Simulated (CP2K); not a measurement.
Crystal: AlAs.

```
CELL_PARAMETERS angstrom
4.00279 0.00000 0.00000
2.00140 3.46652 0.00000
2.00140 1.15551 3.26826
ATOMIC_POSITIONS crystal
As 0.75000 0.75000 0.75000
Al 0.00000 0.00000 0.00000
```

Base run:

```yaml
Program: CP2K 2026.2
Functional: r2SCAN
Potentials_or_basis: GTH_SOC_POTENTIALS As GTH-PBE-q5, Al GTH-PBE-q3; DZVP-MOLOPT-SR-GTH basis
Density_cutoff: 9184 eV
k_mesh: 8 × 8 × 8
Occupations: fermi-dirac, width 0.05 eV
Spin: spin-orbit coupling, no magnetisation
```

Its results: pressure 2.2 GPa.

Task: The run is repeated on the same cell with these changes: functional from r2SCAN to PBE; density cutoff from 9184 eV to 6123 eV; cutoff of the grids from 675 Ry to 450 Ry. What comes out?

Result: Pressure 3.2 GPa.

Caveats: the basis of atomic orbitals isn't converged, which shifts pressures, moduli and gaps; the potentials were made for another functional, which shifts forces and pressure (some runs).

Wall times with 2 atoms in the input: PBE band structure with spin-orbit coupling, 18 s; r2SCAN band structure with spin-orbit coupling, 41 s. They ran on one thread of Arm Neoverse V2. Each time covers all that its run computed. The hosts were shared with other jobs.
